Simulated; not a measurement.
Point defect: Si on an Al site in AlN

These are results of DFT PBE, scalar-relativistic, plane waves, PAW, not measurements. (420 eV cutoff, 2×2×2 k-mesh, shifted by half a step, Gaussian smearing of 0.01 eV, collinear spin in charge 0 alone)

Host crystal, relaxed:

```
Al N
1.0
     3.13021    0.00000    0.00000
    -1.56510    2.71084    0.00000
     0.00000    0.00000    5.01804
Al N
2 2
Direct
  0.66667 0.33333 0.49923
  0.33333 0.66667 0.99923
  0.66667 0.33333 0.88077
  0.33333 0.66667 0.38077
```

Supercell of 48 atoms, rows in host cell vectors: 0 -2 1; 2 2 1; -2 0 1. Atoms relax at the host's cell, keeping the symmetry that the supercell leaves at the site. The cell is small, so energies carry finite-size errors of tenths of an eV. The host's Kohn–Sham gap is 4.03 eV. Atoms are taken from and returned to the elements' standard states. Charged cells are corrected for image charges with the computed static dielectric tensor (mean 8.8) and aligned with the host's potential at far atoms (alignment terms reach 0.18 eV). No band-filling term is added, and the Fermi level counts from the host's valence band top.

Starting moments were lost in some runs.

Defect: Si on an Al site at (0.667, 0.333, 0.499) of the host cell.

(1) What is the formation energy of the neutral defect?

(2) Does the neutral defect carry a moment, and how do its surroundings relax?

(3) Charges +1, 0, -1 were computed. Which is stable where in the gap?

Results:

(1) 3.30 eV.

(2) It changes the cell's moment by 0.50 μB (a fraction, from partly filled bands). The nearest neighbours before are 3 N at 1.90 Å, 1 N at 1.92 Å; after relaxation the atoms near the site are 4 N at 1.79 Å; the largest move is 0.13 Å.

(3) Among the charges computed the stable one is +1 at the valence band top and stays so across the gap. In charge 0, -1 the extra carrier would gain by moving to a band edge of the host, so it isn't bound in the gap. In charge 0, -1 the cell has partly filled bands: a level of the defect may be part filled, the carrier may sit in the host's bands, or levels may cross between the k points, so transitions that involve it are doubtful. Levels between neighbouring charges: (+1/0) 4.59 eV, (0/-1) 5.06 eV.

Timing: 7 of the runs behind this took 1.4 s to 2.8 min of wall time each (median 4 s), on 1 to 4 threads of Arm Neoverse V1 or Arm Neoverse V2 (where recorded). Among them: PBE single point, 3.9 s on 4 threads; PBE relaxation (3 runs), 35 s to 2.8 min each on 4 threads. Launch command of the longest: `dft run input.yaml --threads 4 --pin off --max-ram 6144MiB --backend cpu --events-out ev --progress --plain --runs-dir out`. This isn't a like-for-like benchmark. Some machines were shared with other jobs. The program was a development build.
